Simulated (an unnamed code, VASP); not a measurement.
## Two plane-wave programs on Cu3SbS4

Contents of INCAR:

```
PREC = Accurate
ENCUT = 600
EDIFF = 1E-6
ISMEAR = -1
SIGMA = 0.05
LREAL = F
LASPH = T
NELM = 60
ALGO = Normal
ISIF = 3
LWAVE = F
LCHARG = F
GGA = PE
IBRION = 2
NSW = 60
EDIFFG = -0.005
```

The input KPOINTS:

```
Automatic mesh
0
Gamma
  5 5 5
```

POSCAR

```
Cu3SbS4
1.0
   -2.6955500000      2.6955500000      5.3816500000
    2.6955500000     -2.6955500000      5.3816500000
    2.6955500000      2.6955500000     -5.3816500000
Sb Cu S
1 3 4
Direct
    0.0000000000      0.0000000000      0.0000000000
    0.5000000000      0.5000000000      0.0000000000
    0.7500000000      0.2500000000      0.5000000000
    0.2500000000      0.7500000000      0.5000000000
    0.8746900000      0.3831500000      0.0000000000
    0.1253100000      0.1253100000      0.5084600000
    0.3831500000      0.8746900000      0.0000000000
    0.6168500000      0.6168500000      0.4915400000
```

The input input.yaml:

```yaml
crystal:
  lattice:
    - [-2.69555, 2.69555, 5.38165]
    - [2.69555, -2.69555, 5.38165]
    - [2.69555, 2.69555, -5.38165]
  atoms:
    - { symbol: Sb, position: [0.0, 0.0, 0.0] }
    - { symbol: Cu, position: [0.5, 0.5, 0.0] }
    - { symbol: Cu, position: [0.75, 0.25, 0.5] }
    - { symbol: Cu, position: [0.25, 0.75, 0.5] }
    - { symbol: S, position: [0.87469, 0.38315, 0.0] }
    - { symbol: S, position: [0.12531, 0.12531, 0.50846] }
    - { symbol: S, position: [0.38315, 0.87469, 0.0] }
    - { symbol: S, position: [0.61685, 0.61685, 0.49154] }
hamiltonian:
  xc: pbe
  pseudopotentials: { kind: paw }
kpoints:
  mp_grid: { grid: [5, 5, 5] }
scf:
  occupations: { method: fermi_dirac, width: 0.05 }
output:
  forces: true
  stress: true
  eigenvalues: true
relax:
  f_tol: 0.01
  max_steps: 40
  cell: { stress_tol: 0.05 }
```

Alike in both runs: task relaxation of cell and atoms; functional PBE; k mesh 5 × 5 × 5; occupations fermi-dirac, width 0.05 eV; no spin polarisation.

```csv
,VASP,unnamed code
version,VASP 6.6.1,unnamed code
potentials or method,"VASP PAW PBE potentials, release 64 (Sb, Cu, S)",unnamed-code PAW
plane-wave cutoff (eV),600,420
valence electrons in the cell,62,96
```

VASP gave:

```
gap on the k mesh at the Fermi level, each at its own relaxed structure (eV) : none
relaxed volume (Å³/atom)                                                     : 20.04
relaxed cell length with the largest relative difference (Å)                 : 6.649
energy change over the relaxation (meV/atom)                                 : -19
```

Task: Estimate the unnamed code's values.

Result: gap on the k mesh at the Fermi level, each at its own relaxed structure (eV): none; relaxed volume (Å³/atom): 20.01; relaxed cell length with the largest relative difference (Å): 6.643; energy change over the relaxation (meV/atom): -20.

A gap of «none» marks a metal or a gap that the smearing closes. The two sets of potentials don't hold the same shells in valence.

Caveats: the run has no spin polarisation; the plane-wave basis is chosen anew once the cell has moved, so the energies of steps on either side of that aren't comparable (unnamed code). With open d or f shells a metallic result of PBE can be an artefact of self-interaction; +U or a hybrid may open a gap. The runs have no spin-orbit coupling, so splittings on Sb are missing.

Cost of the runs:

- unnamed code: 24 s of wall time on 4 threads of an Intel Xeon Platinum 8375C (Ice Lake), started by `dft run input.yaml --threads 4 --pin off --max-ram 11264MiB --backend cpu --events-out ev --progress --plain --runs-dir out`.

Each run was timed once on a host shared with other jobs, which can slow it. The unnamed code's time covers its whole relaxation, of 6 steps. The unnamed code was a development build. These times show the scale of the cost.
